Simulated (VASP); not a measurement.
Crystal: WO3.

```
W O
1.0
     5.30310    0.00000    0.00000
     0.00000    5.30310    0.00000
     0.00000    0.00000    3.93480
W O
2 6
Direct
  0.00000 0.50000 0.06640
  0.50000 0.00000 0.93360
  0.00000 0.50000 0.50600
  0.50000 0.00000 0.49400
  0.25000 0.25000 0.00000
  0.75000 0.25000 0.00000
  0.75000 0.75000 0.00000
  0.25000 0.75000 0.00000
```

| Property | Result |
| --- | --- |
| Program | VASP 6.6.1 |
| Task | relaxation of cell and atoms |
| Functional | RPBE |
| Dispersion | D4 |
| Potentials or basis | VASP PAW PBE potentials, release 64 (W_sv, O) |
| Cutoff | 600 eV |
| k mesh | 5 × 5 × 7 |
| Occupations | fermi-dirac, width 0.05 eV |
| Spin | no spin polarisation |

At the start: pressure 7.4 GPa; volume 13.83 Å³/atom.

Task: Where does the relaxation end?

Result: Over 12 steps the energy falls by 11.6 meV/atom and the volume is 14.18 Å³/atom (+2.5 %); space group P4/nmm (No. 129, to 0.05 Å).

The path:
```csv
step,energy change (eV),largest force (eV/Å),pressure (GPa),volume (Å³)
1,0.0000,1.5044,7.40,110.66
2,0.7589,2.9438,-15.08,121.20
3,-0.0835,0.4461,0.81,112.90
4,-0.0841,0.3626,1.20,112.74
5,-0.0841,0.3416,1.35,112.70
6,-0.0703,0.4387,-2.32,114.85
7,-0.0926,0.0507,-0.11,113.51
8,-0.0926,0.0567,-0.08,113.49
9,-0.0926,0.0758,0.20,113.37
10,-0.0927,0.0418,0.10,113.43
11,-0.0928,0.0322,0.06,113.43
12,-0.0929,0.0084,-0.03,113.44
```

Final structure:
```
CELL_PARAMETERS angstrom
5.34694 0.00000 0.00000
0.00000 5.34694 0.00000
0.00000 0.00000 3.96793
ATOMIC_POSITIONS crystal
W 0.00000 0.50000 0.06608
W 0.50000 0.00000 0.93392
O 0.00000 0.50000 0.51109
O 0.50000 0.00000 0.48891
O 0.25000 0.25000 0.00000
O 0.75000 0.25000 0.00000
O 0.75000 0.75000 0.00000
O 0.25000 0.75000 0.00000
```

Caveat: the PAW data sets were made with another functional, which shifts forces and pressure a little.

Timing: the RPBE+D4 cell relaxation behind this (8 atoms in its input) took 4.6 min (wall time) on one MPI rank of Intel Xeon 6975P-C (Granite Rapids). Launch command: `mpirun -np 1 vasp_std > vasp.out`. The host was shared, so the time is rough.
